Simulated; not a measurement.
Runs of the program on TiCo. The structure is cubic, space group Pm-3m (No. 221). Conventional cell: a = 2.986 Å, b = 2.986 Å, c = 2.986 Å, α = 90.00°, β = 90.00°, γ = 90.00°. Co (site symmetry m-3m) has 8 Ti at 2.59 Å as nearest neighbours. Ti (site symmetry m-3m) is surrounded by 8 Co at 2.59 Å. The cell comes from a database or a generator and needn't be the stable form of this composition.

```csv
task,level,cell,cutoff (eV),smearing,basis error allowed,gap on the mesh (eV),pressure (GPa),moment (μB),V0 of scaled cells (Å³/atom),B0 (GPa)
single point,PBE,as given,279,fermi-dirac 0.05 eV,0.001 eV/atom,none,-0.5,0.83,-,-
equation of state,PBEsol,as given,-,fermi-dirac 0.05 eV,0.001 eV/atom,-,-,-,12.68,186
single point,PBE,as given,279,gaussian 0.013 eV,0.001 eV/atom,none,-0.5,(c),-,-
equation of state,PBE,as given,-,fermi-dirac 0.05 eV,0.0005 eV/atom,-,-,-,(b),165
equation of state,r2SCAN,as given,-,fermi-dirac 0.05 eV,0.001 eV/atom,-,-,-,13.37,157
relaxation of cell and atoms,PBE+D4,relaxed,-,fermi-dirac 0.05 eV,0.001 eV/atom,-,0.0,(a),-,-
```

Alike in all rows: potentials or basis all-electron LAPW, scalar-relativistic; spin collinear, ferromagnetic start; k mesh 9 × 9 × 9.

**Question.** Estimate the missing entries.

**Answer.** (a) 0.80; (b) 13.27; (c) 0.84.

A k mesh can miss the band edges.

A gap of «none» marks a metal or a gap under the smearing width.

Not every run made on this cell is shown here.

Wall time of the runs with 2 atoms in the input: PBEsol equation of state, 30 s; PBE single point (2 runs), 32 to 37 s each; r2SCAN equation of state, 79 s; PBE+D4 cell relaxation, 81 s; PBE equation of state, 4.1 min. They ran on 2 threads of various AMD EPYC and Intel Xeon processors. Each time covers all that its run computed. The hosts were shared with other jobs. The program was a development build.
